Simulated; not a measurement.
# Sn2Pt: one contact scaled

How do energy and force answer when the Sn1–Pt3 bond of Sn2Pt is squeezed or stretched? The runs shown use PAW. Its runs: shortest bond scaled by 1 (PAW); shortest bond scaled by 0.94 (PAW); shortest bond scaled by 0.88 (PAW); shortest bond scaled by 0.7 (PAW); shortest bond scaled by 0.64 (PAW and PAW (partial_waves polarizable)).

The COD entry's cell or inner coordinates are ideal or old and differ from later refinements, so a difference from it is no clean test against experiment.

Computed with an electronic-structure code (DFT, PBE, PAW with the program's default frozen-core files, scalar-relativistic, unless a step's input says otherwise).

2 further runs of the same task are left out: 2 that didn't finish.

## 1. The structure to begin with

Symmetry: Fm-3m, No. 225, cubic system. Conventional cell: a = 6.425 Å, b = 6.425 Å, c = 6.425 Å, α = 90.00°, β = 90.00°, γ = 90.00°. Sn (site symmetry -43m) has 4 Pt at 2.78 Å as nearest neighbours. Around Pt (site symmetry m-3m) lie 8 Sn at 2.78 Å.

Coordinates:

```
Sn Pt
1.0
     0.00000    3.21250    3.21250
     3.21250    0.00000    3.21250
     3.21250    3.21250    0.00000
Sn Pt
2 1
Direct
  0.25000 0.25000 0.25000
  0.75000 0.75000 0.75000
  0.00000 0.00000 0.00000
```

Atoms are numbered in the order of the input: Sn1, Sn2, Pt3.

## 2. Shortest bond scaled by 1, PAW

Contents of input.yaml:

```yaml
crystal:
  lattice:
    - [0.0, 3.2125, 3.2125]
    - [3.2125, 0.0, 3.2125]
    - [3.2125, 3.2125, 0.0]
  atoms:
    - { symbol: Sn, position: [0.25, 0.25, 0.25] }
    - { symbol: Sn, position: [0.75, 0.75, 0.75] }
    - { symbol: Pt, position: [0.0, 0.0, 0.0] }
kpoints:
  mp_grid: { grid: [8, 8, 8] }
scf:
  occupations: { method: fermi_dirac, width: 0.05 }
hamiltonian:
  xc: pbe
  pseudopotentials: { kind: paw }
output:
  forces: true
  stress: true
  eigenvalues: true
  efg: { contact_densities: true }
  populations: true
  write_density: true
  write_potential: true
  elf: true
  volumetric_format: npy
```

Launch:

```bash
dft run input.yaml --threads 1 --pin off --max-ram 3072MiB --backend cpu --events-out ev --progress --plain --runs-dir out
```

## 3. Shortest bond scaled by 0.94, PAW

Changes to input.yaml since step 2:

```diff
@@ -6,5 +6,5 @@
   atoms:
-    - { symbol: Sn, position: [0.25, 0.25, 0.25] }
+    - { symbol: Sn, position: [0.2425, 0.2425, 0.2425] }
     - { symbol: Sn, position: [0.75, 0.75, 0.75] }
-    - { symbol: Pt, position: [0.0, 0.0, 0.0] }
+    - { symbol: Pt, position: [0.0075, 0.0075, 0.0075] }
 kpoints:
@@ -22,5 +22 @@
   populations: true
-  write_density: true
-  write_potential: true
-  elf: true
-  volumetric_format: npy
```

## 4. Shortest bond scaled by 0.88, PAW

Changes to input.yaml since step 3:

```diff
@@ -6,5 +6,5 @@
   atoms:
-    - { symbol: Sn, position: [0.2425, 0.2425, 0.2425] }
+    - { symbol: Sn, position: [0.235, 0.235, 0.235] }
     - { symbol: Sn, position: [0.75, 0.75, 0.75] }
-    - { symbol: Pt, position: [0.0075, 0.0075, 0.0075] }
+    - { symbol: Pt, position: [0.015, 0.015, 0.015] }
 kpoints:
```

## 5. Shortest bond scaled by 0.7, PAW

Changes to input.yaml since step 4:

```diff
@@ -6,5 +6,5 @@
   atoms:
-    - { symbol: Sn, position: [0.235, 0.235, 0.235] }
+    - { symbol: Sn, position: [0.2125, 0.2125, 0.2125] }
     - { symbol: Sn, position: [0.75, 0.75, 0.75] }
-    - { symbol: Pt, position: [0.015, 0.015, 0.015] }
+    - { symbol: Pt, position: [0.0375, 0.0375, 0.0375] }
 kpoints:
@@ -22 +22,5 @@
   populations: true
+  write_density: true
+  write_potential: true
+  elf: true
+  volumetric_format: npy
```

## 6. Shortest bond scaled by 0.64, PAW

Changes to input.yaml since step 5:

```diff
@@ -6,5 +6,5 @@
   atoms:
-    - { symbol: Sn, position: [0.2125, 0.2125, 0.2125] }
+    - { symbol: Sn, position: [0.205, 0.205, 0.205] }
     - { symbol: Sn, position: [0.75, 0.75, 0.75] }
-    - { symbol: Pt, position: [0.0375, 0.0375, 0.0375] }
+    - { symbol: Pt, position: [0.045, 0.045, 0.045] }
 kpoints:
```

## 7. Shortest bond scaled by 0.64, PAW (partial_waves polarizable)

Changes to input.yaml since step 6:

```diff
@@ -15,3 +15,3 @@
   xc: pbe
-  pseudopotentials: { kind: paw }
+  pseudopotentials: { kind: paw, partial_waves: polarizable }
 output:
@@ -20,4 +20,2 @@
   eigenvalues: true
-  efg: { contact_densities: true }
-  populations: true
   write_density: true
```

(Steps that only read results are left out.)

**Question.** What will these runs give?

The runs gave:

| quantity | value |
| --- | --- |
| force along the bond, positive apart, at 1.781 Å (PAW) | 53.90 eV/Å |
| force along the bond, positive apart, at 1.781 Å (PAW (partial_waves polarizable)) | 53.82 eV/Å |
| length at zero force (straight line) | 2.78 Å |

What this shows: At 1.78 Å the force along the bond is 53.90 eV/Å by PAW, and the energy stands 12.77 eV over the given length. A straight line between 2.62 and 2.78 Å puts zero force near 2.78 Å, a rough figure over so wide a step. There symmetry makes it vanish whatever the lattice constant, so this is no computed equilibrium length. Spin-orbit coupling is left out, though the cell holds Pt; in elements this heavy it can shift bands and gaps by tenths of an eV.

Run times: 6 timed runs behind this (inputs of 3 atoms) took 3.4 to 9.5 s of wall time each (median 7.8 s), on one thread of Intel Xeon 6975P-C (Granite Rapids). The hosts were shared, so the times are rough. The program was a development build.
